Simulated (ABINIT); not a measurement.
# Ti2Co (Fd-3m) in ABINIT: band structure with PBEsol

Aim: the band structure of Ti2Co with PBEsol.

Program: ABINIT 10.8.3 (patched build). These are calculated values, not measurements. Logs are shortened: lines on timing, memory, paths and dates and some standing lists are left out, and cuts for length are marked. The log counts tension as positive stress, the text compression.

## Step 1: The crystal as given

The structure is cubic, space group Fd-3m (No. 227). The conventional cell has a = 6.730 Å, b = 6.730 Å, c = 6.730 Å, α = 90.00°, β = 90.00°, γ = 90.00°. Around Co (site symmetry -43m) lie 12 Ti at 2.79 Å and 4 Co at 2.91 Å. Ti (site symmetry -3m) has 6 Ti at 2.38 Å as nearest neighbours.

## Step 2: Band structure, PBEsol, collinear spin, ferromagnetic start

run.abi

```
# Datasets: ground state, then fixed potential
ndtset 2

# Pseudopotentials
pp_dirpath "./"
pseudos "Co.GGA_PBE-JTH.xml, Ti.GGA_PBE-JTH.xml"

# Structure
acell 3*1.0 Angstrom
rprim
     0.0000000000     3.3650000000     3.3650000000
     3.3650000000     0.0000000000     3.3650000000
     3.3650000000     3.3650000000     0.0000000000
ntypat 2
znucl 27 22
natom 6
typat 1 1 2 2 2 2
xred
     0.7500000000     0.7500000000     0.7500000000
     0.5000000000     0.5000000000     0.5000000000
     0.1250000000     0.6250000000     0.1250000000
     0.1250000000     0.1250000000     0.6250000000
     0.6250000000     0.1250000000     0.1250000000
     0.1250000000     0.1250000000     0.1250000000

# Plane-wave basis
ecut 707.496042 eV
pawecutdg 48.0
pawxcdev 0

# Exchange and correlation
ixc -116133

# Bands and occupations
occopt 3
tsmear 0.05 eV

# Spin
nsppol 2
spinat
     0.0000000000     0.0000000000     2.0000000000
     0.0000000000     0.0000000000     2.0000000000
     0.0000000000     0.0000000000     1.0000000000
     0.0000000000     0.0000000000     1.0000000000
     0.0000000000     0.0000000000     1.0000000000
     0.0000000000     0.0000000000     1.0000000000

# SCF cycle
nstep 100

# Output
iomode 3
prtwf 0
prteig 0
prtebands 0
enunit 1
prtden1 1
prtvha1 1
prtvclmb1 1
prtpot1 1

# Dataset 1
kptopt1 1
ngkpt1 5 5 5
nshiftk1 1
shiftk1 0.0 0.0 0.0
nband1 52
tolvrs1 1.0e-9

# Dataset 2: bands along G-X-W-K-G-L-U-W-L-K
iscf2 -2
getden2 1
nband2 58
nbdbuf2 4
tolwfr2 1.0e-11
kptopt2 -9
ndivsm2 6
prteig2 1
prtvol2 -3
kptbounds2
     0.0000000000     0.0000000000     0.0000000000
     0.5000000000     0.0000000000     0.5000000000
     0.5000000000     0.2500000000     0.7500000000
     0.3750000000     0.3750000000     0.7500000000
     0.0000000000     0.0000000000     0.0000000000
     0.5000000000     0.5000000000     0.5000000000
     0.6250000000     0.2500000000     0.6250000000
     0.5000000000     0.2500000000     0.7500000000
     0.5000000000     0.5000000000     0.5000000000
     0.3750000000     0.3750000000     0.7500000000
```

Potentials or basis: JTH PAW PBE v2.0.

Launch:

```sh
> mpirun --bind-to none -np 4 abinit run.abi > log 2>&1
```

run.abo:

```text
.Version 10.8.3 of ABINIT
 DATASET    1 : space group Fd -3 m (#227); Bravais cF (face-center cubic)
================================================================================
 Values of the parameters that define the memory need for DATASET  1.
     intxc =       0    ionmov =       0      iscf =      17    lmnmax =      18
     lnmax =       6     mgfft =      45  mpssoang =       3    mqgrid =    3001
     natom =       6  nloc_mem =       2    nspden =       2   nspinor =       1
    nsppol =       2      nsym =      48    n1xccc =       1    ntypat =       2
    occopt =       3   xclevel =       2
       mpw =        3278          nfft =       91125          nkpt =          10
Pmy_natom=         2
 PAW method is used; the additional fine FFT grid is defined by:
   mgfftf=        60    nfftf =    216000
================================================================================
================================================================================

 DATASET    2 : space group Fd -3 m (#227); Bravais cF (face-center cubic)
================================================================================
 Values of the parameters that define the memory need for DATASET  2.
     intxc =       0    ionmov =       0      iscf =      -2    lmnmax =      18
     lnmax =       6     mgfft =      45  mpssoang =       3    mqgrid =    3001
     natom =       6  nloc_mem =       2    nspden =       2   nspinor =       1
    nsppol =       2      nsym =      48    n1xccc =       1    ntypat =       2
    occopt =       3   xclevel =       2
       mpw =        3278          nfft =       91125          nkpt =         103
Pmy_natom=         2
 PAW method is used; the additional fine FFT grid is defined by:
   mgfftf=        60    nfftf =    216000
================================================================================
================================================================================

--------------------------------------------------------------------------------
------------- Echo of variables that govern the present computation ------------
--------------------------------------------------------------------------------
 -outvars: echo values of preprocessed input variables --------
            acell      1.8897261259E+00  1.8897261259E+00  1.8897261259E+00 Bohr
              amu      5.89332000E+01  4.78800000E+01
             ecut      2.60000000E+01 Hartree
           enunit           1
           getden1          0
           getden2          1
             iscf1         17
             iscf2         -2
              ixc     -116133
           jdtset        1    2
           kptopt1          1
           kptopt2         -9
         kptrlatt        5    0    0      0    5    0      0    0    5
          kptrlen1     4.49644140E+01
          kptrlen2     3.00000000E+01
            natom           6
            nband1         52
            nband2         58
           nbdbuf1          0
           nbdbuf2          4
           ndtset           2
           ndivsm1          0
           ndivsm2          6
            ngfft          45      45      45
          ngfftdg          60      60      60
             nkpt1         10
             nkpt2        103
           nspden           2
           nsppol           2
            nstep         100
             nsym          48
           ntypat           2
           occopt           3
        pawecutdg      4.80000000E+01 Hartree
         pawxcdev           0
        prtebands           0
[... 4284 lines left out ...]
lattice_volume:   5.1425888E+02
convergence: {deltae:  0.000E+00, res2:  0.000E+00, residm:  9.998E-12, diffor:  0.000E+00, }
etotal    :  -5.26896964E+02
entropy   :   0.00000000E+00
fermie    :   3.90782153E-01
cartesian_stress_tensor: null
pressure_GPa: null
xred      :
- [  7.5000E-01,   7.5000E-01,   7.5000E-01, Co]
- [  5.0000E-01,   5.0000E-01,   5.0000E-01, Co]
- [  1.2500E-01,   6.2500E-01,   1.2500E-01, Ti]
- [  1.2500E-01,   1.2500E-01,   6.2500E-01, Ti]
- [  6.2500E-01,   1.2500E-01,   1.2500E-01, Ti]
- [  1.2500E-01,   1.2500E-01,   1.2500E-01, Ti]
cartesian_forces: null
force_length_stats: {min: null, max: null, mean: null, }
...

 Integrated electronic and magnetization densities in atomic spheres:
 ------------------------------------------------------------------------------------------------------------
 Radius=ratsph(iatom), smearing ratsm=  0.0000. Diff(up-dn)=approximate z local magnetic moment.
    Atom    Radius    up_density   dn_density  Total(up+dn)  Diff(up-dn)
    1 Co   2.10903     8.016891     7.427416     15.444307     0.589475
    2 Co   2.10903     8.016891     7.427416     15.444307     0.589475
    3 Ti   2.30803     5.376320     5.312632     10.688952     0.063688
    4 Ti   2.30803     5.376320     5.312632     10.688952     0.063688
    5 Ti   2.30803     5.376320     5.312632     10.688952     0.063688
    6 Ti   2.30803     5.376320     5.312632     10.688952     0.063688
 ------------------------------------------------------------------------------------------------------------
  Sum:                37.539062    36.105359     73.644420     1.433703
 Total magnetization (from the atomic spheres):                1.433703
 Total magnetization (exact up - dn):                          1.360356

================================================================================

 ----iterations are completed or convergence reached----

 Mean square residual over all n,k,spin=   61.761E-13; max=  99.982E-13
 reduced coordinates (array xred) for    6 atoms
       0.750000000000      0.750000000000      0.750000000000
       0.500000000000      0.500000000000      0.500000000000
       0.125000000000      0.625000000000      0.125000000000
       0.125000000000      0.125000000000      0.625000000000
       0.625000000000      0.125000000000      0.125000000000
       0.125000000000      0.125000000000      0.125000000000

 cartesian coordinates (angstrom) at end:
    1      5.04750000000000     5.04750000000000     5.04750000000000
    2      3.36500000000000     3.36500000000000     3.36500000000000
    3      2.52375000000000     0.84125000000000     2.52375000000000
    4      2.52375000000000     2.52375000000000     0.84125000000000
    5      0.84125000000000     2.52375000000000     2.52375000000000
    6      0.84125000000000     0.84125000000000     0.84125000000000
 length scales=  1.889726125908  1.889726125908  1.889726125908 bohr
              =  1.000000000000  1.000000000000  1.000000000000 angstroms
 Eigenvalues (   eV  ) for nkpt= 103  k points, SPIN UP:
 kpt#   1, nband= 58, wtk=  1.00000, kpt=  0.0000  0.0000  0.0000 (reduced coord)
 -83.92530  -83.92136  -47.32606  -47.32606  -47.32606  -47.31036  -47.31036  -47.31036
 -45.42905  -44.69832  -44.69832  -44.69832  -23.64393  -22.17399  -22.17399  -22.17399
 -21.69583  -21.69583  -20.60964  -20.60964  -20.60964  -20.38837  -20.38837  -20.38837
   4.05274    6.20972    7.89828    7.89828    7.89828    8.27096    8.27096    8.27096
   8.88396    8.88396    9.30579    9.30579    9.30579    9.39766    9.39766   10.49139
  10.49139   10.49139   10.52011   10.52011   14.62829   14.62829   14.62829   14.89338
  14.89338   14.89338   15.01448   15.13401   15.13401   15.26848   15.26848   15.26848
  17.56066   17.56066
 kpt#   2, nband= 58, wtk=  1.00000, kpt=  0.0294  0.0000  0.0294 (reduced coord)
 -83.92529  -83.92137  -47.32609  -47.32609  -47.32603  -47.31041  -47.31034  -47.31034
 -45.42756  -44.69999  -44.69834  -44.69834  -23.63858  -22.17431  -22.17072  -22.17072
 -21.69585  -21.69366  -20.61211  -20.61147  -20.61147  -20.39486  -20.39038  -20.39038
   4.06666    6.22266    7.89790    7.90489    7.90489    8.25768    8.27232    8.27232
   8.88436    8.89044    9.29932    9.31390    9.31390    9.39763    9.40451   10.49223
  10.49223   10.49373   10.51468   10.52787   14.61486   14.61486   14.62809   14.80996
  14.84582   14.84582   14.90617   15.09015   15.13287   15.28903   15.28903   15.48175
[... 895 lines left out ...]
 -21.63888  -21.50494  -21.16870  -21.04277  -21.03546  -20.90341  -20.71958  -20.47568
   6.85632    7.01507    7.71069    8.00728    8.52539    8.56723    8.83467    8.89032
   8.91476    9.14321    9.29007    9.35157    9.81168    9.98793   10.09027   10.23392
  10.25267   10.53913   11.06016   11.41800   11.62852   11.71874   12.15070   12.74329
  13.26819   13.39505   13.76733   13.90241   14.55526   14.69580   15.00598   15.52964
  15.90892   16.69388
 kpt# 103, nband= 58, wtk=  1.00000, kpt=  0.3750  0.3750  0.7500 (reduced coord)
 -83.92362  -83.92304  -47.33014  -47.32862  -47.32049  -47.31672  -47.30808  -47.30760
 -45.12652  -45.02098  -44.70038  -44.69978  -22.66695  -22.29438  -21.72532  -21.69360
 -21.58612  -21.51593  -21.16836  -21.08225  -21.04497  -20.94465  -20.69254  -20.47720
   6.93869    6.99874    7.73812    7.98021    8.56450    8.57737    8.84092    8.89721
   8.94572    9.08464    9.31287    9.36440    9.75361   10.03203   10.04567   10.23001
  10.24423   10.56764   11.12873   11.37426   11.62450   11.78968   12.22514   12.65714
  13.24084   13.27924   13.67803   13.81037   14.60261   14.70005   14.99985   15.43865
  15.95348   16.66813
 Eigenvalues (   eV  ) for nkpt= 103  k points, SPIN DOWN:
 kpt#   1, nband= 58, wtk=  1.00000, kpt=  0.0000  0.0000  0.0000 (reduced coord)
 -83.23827  -83.23421  -46.65630  -46.65630  -46.65630  -46.64005  -46.64005  -46.64005
 -45.37009  -44.64155  -44.64155  -44.64155  -23.55369  -22.11678  -22.11678  -22.11678
 -21.65049  -21.65049  -20.56815  -20.56815  -20.56815  -20.31729  -20.31729  -20.31729
   4.06331    6.28301    8.09049    8.09049    8.09049    8.35630    8.35630    8.35630
   9.30472    9.30472    9.69733    9.69733    9.82457    9.82457    9.82457   10.83645
  10.83645   10.87841   10.87841   10.87841   14.62721   14.62721   14.62721   14.94225
  14.94225   14.94225   15.09296   15.16461   15.16461   15.41010   15.41010   15.41010
  17.67522   17.67522
 kpt#   2, nband= 58, wtk=  1.00000, kpt=  0.0294  0.0000  0.0294 (reduced coord)
 -83.23826  -83.23421  -46.65633  -46.65633  -46.65626  -46.64011  -46.64002  -46.64002
 -45.36860  -44.64321  -44.64156  -44.64156  -23.54835  -22.11705  -22.11352  -22.11352
 -21.65052  -21.64833  -20.57061  -20.56997  -20.56997  -20.32382  -20.31929  -20.31929
   4.07723    6.29598    8.09276    8.09604    8.09604    8.34102    8.36224    8.36224
   9.30498    9.31104    9.69891    9.70359    9.81742    9.82877    9.82877   10.83120
  10.84237   10.87913   10.87913   10.87990   14.61564   14.61564   14.62755   14.86392
  14.90633   14.90633   14.97791   15.16354   15.16443   15.41750   15.41750   15.58339
[... 166 lines left out ...]
 -21.34886  -21.34886  -21.27337  -21.27337  -21.02769  -21.02769  -20.45381  -20.45381
   7.03575    7.03575    8.11996    8.11996    9.01465    9.01465    9.15814    9.15814
   9.34846    9.34846    9.42164    9.42164   10.04473   10.04473   10.51404   10.51404
  10.86355   10.86355   11.57145   11.57145   12.19259   12.19259   12.55607   12.55607
  13.15974   13.15974   13.45395   13.45395   14.78694   14.78694   15.13261   15.13261
  16.49740   16.49740
 kpt#  22, nband= 58, wtk=  1.00000, kpt=  0.5000  0.1250  0.6250 (reduced coord)
 -83.23623  -83.23623  -46.66009  -46.66009  -46.64888  -46.64888  -46.63730  -46.63730
 -45.01567  -45.01567  -44.64314  -44.64314  -22.41525  -22.41525  -21.62086  -21.62086
 -21.34013  -21.34013  -21.27746  -21.27746  -20.97247  -20.97247  -20.47777  -20.47777
   7.05166    7.05166    8.11299    8.11299    8.98865    8.98865    9.17361    9.17361
   9.40015    9.40015    9.43216    9.43216   10.03619   10.03619   10.51655   10.51655
  10.73454   10.73454   11.57687   11.57687   12.14436   12.14436   12.55466   12.55466
  13.20236   13.20236   13.51361   13.51361   14.78962   14.78962   15.21112   15.21112
  16.39464   16.39464
 kpt#  23, nband= 58, wtk=  1.00000, kpt=
```

Run time: 11 min. Hardware: 4 MPI ranks of Arm Neoverse V1, shared host; peak memory 1.4 GiB.

Results:

```yaml
Free_energy: -14337.5968 eV
Pressure: 16.7 GPa
Band_gap_on_the_k_mesh: none (metal or under the smearing width)
Net_moment: 1.36 μB per cell
Site_moments: Co +0.59; Ti +0.06 μB
```

Levels at the corners of the path, in eV from the Fermi level:
Spin up:
| point | band 38 | band 39 | band 40 | band 41 | band 42 | band 43 | band 44 | band 45 | band 46 | band 47 |
| --- | --- | --- | --- | --- | --- | --- | --- | --- | --- | --- |
| Γ | -1.24 | -1.24 | -0.14 | -0.14 | -0.14 | -0.11 | -0.11 | 3.99 | 3.99 | 3.99 |
| X | -0.63 | -0.60 | -0.60 | 0.29 | 0.29 | 0.52 | 0.52 | 1.54 | 1.54 | 1.75 |
| W | -0.99 | -0.46 | -0.46 | -0.46 | -0.46 | 0.65 | 0.65 | 1.24 | 1.24 | 1.70 |
| K | -0.60 | -0.59 | -0.40 | -0.39 | -0.07 | 0.49 | 0.74 | 0.99 | 1.16 | 1.59 |
| Γ | -1.24 | -1.24 | -0.14 | -0.14 | -0.14 | -0.11 | -0.11 | 3.99 | 3.99 | 3.99 |
| L | -0.71 | -0.61 | -0.61 | -0.17 | -0.17 | 0.93 | 0.93 | 1.13 | 1.61 | 1.71 |
| U | -0.60 | -0.59 | -0.40 | -0.39 | -0.07 | 0.49 | 0.74 | 0.99 | 1.16 | 1.59 |
| W | -0.99 | -0.46 | -0.46 | -0.46 | -0.46 | 0.65 | 0.65 | 1.24 | 1.24 | 1.70 |
| L | -0.71 | -0.61 | -0.61 | -0.17 | -0.17 | 0.93 | 0.93 | 1.13 | 1.61 | 1.71 |
| K | -0.60 | -0.59 | -0.40 | -0.39 | -0.07 | 0.49 | 0.74 | 0.99 | 1.16 | 1.59 |
Spin down:
```tsv
point	band 39	band 40	band 41	band 42	band 43	band 44
Γ	-0.81	0.20	0.20	0.24	0.24	0.24
X	-0.12	-0.12	0.46	0.46	0.91	0.91
W	-0.28	-0.28	-0.09	-0.09	0.93	0.93
K	-0.24	-0.18	-0.06	0.11	0.69	1.00
Γ	-0.81	0.20	0.20	0.24	0.24	0.24
L	-0.42	-0.14	-0.14	-0.12	1.19	1.26
U	-0.24	-0.18	-0.06	0.11	0.69	1.00
W	-0.28	-0.28	-0.09	-0.09	0.93	0.93
L	-0.42	-0.14	-0.14	-0.12	1.19	1.26
K	-0.24	-0.18	-0.06	0.11	0.69	1.00
```

Caveat: small starting moments can end in a higher magnetic state in this program; the PAW data sets were made with another functional, which shifts forces and pressure a little; the atomic spheres overlap.

## Step 3: The reference run

An earlier run on the cell as given: functional PBEsol; potentials or basis JTH PAW PBE v2.0; cutoff 707 eV; k mesh 7 × 7 × 7; occupations fermi-dirac, width 0.05 eV; collinear spin, ferromagnetic start; starting moments [2.0, 2.0, 1.0, 1.0, 1.0, 1.0] μB.

* Pressure: 16.4 GPa
* Band gap on the k mesh: none (metal or under the smearing width)
* Net moment: 0.94 μB per cell
* Site moments: Co +0.49; Ti +0.01 μB
